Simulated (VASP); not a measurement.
Input of a VASP 6.6.1 run:

Contents of INCAR:

```
SYSTEM = CaF2
ALGO = Fast
EDIFF = 1E-6
ENCUT = 520
GGA = PE
ISIF = 2
ISMEAR = 0
LASPH = .TRUE.
LCHARG = .FALSE.
LREAL = .FALSE.
LWAVE = .FALSE.
NBANDS = 19
NELM = 100
PREC = Accurate
SIGMA = 0.1
```

KPOINTS

```
k-points
0
G
  4 4 6
  0 0 0
```

Contents of POSCAR:

```
CaF2
1.0
    3.7495730000      0.0000000000      0.0000000000
    0.0000000000      3.7495730000      0.0000000000
    0.0000000000      0.0000000000      3.0228940000
Ca F
1 2
Direct
    0.0000000000      0.0000000000      0.5000000000
    0.0000000000      0.5000000000      0.0000000000
    0.5000000000      0.0000000000      0.0000000000
```

Potentials or basis: VASP PAW PBE potentials, release 64 (Ca_sv, F).

Launch:

```bash
$ cat potpaw_PBE.64/Ca_sv/POTCAR potpaw_PBE.64/F/POTCAR > POTCAR
$ mpirun -np 1 vasp_std > vasp.out
```

What does it give for the band gap on the k mesh?

5.14 eV, indirect (least direct gap 5.74 eV).

Predict the pressure.

0.0 GPa.

A k mesh can miss the band edges. As with any semilocal functional, this PBE gap is likely too small.

Run time: the PBE single point behind this (3 atoms in its input) needed 43 s of wall time on one MPI rank of Intel Xeon Platinum 8375C (Ice Lake). The host was shared with other jobs.
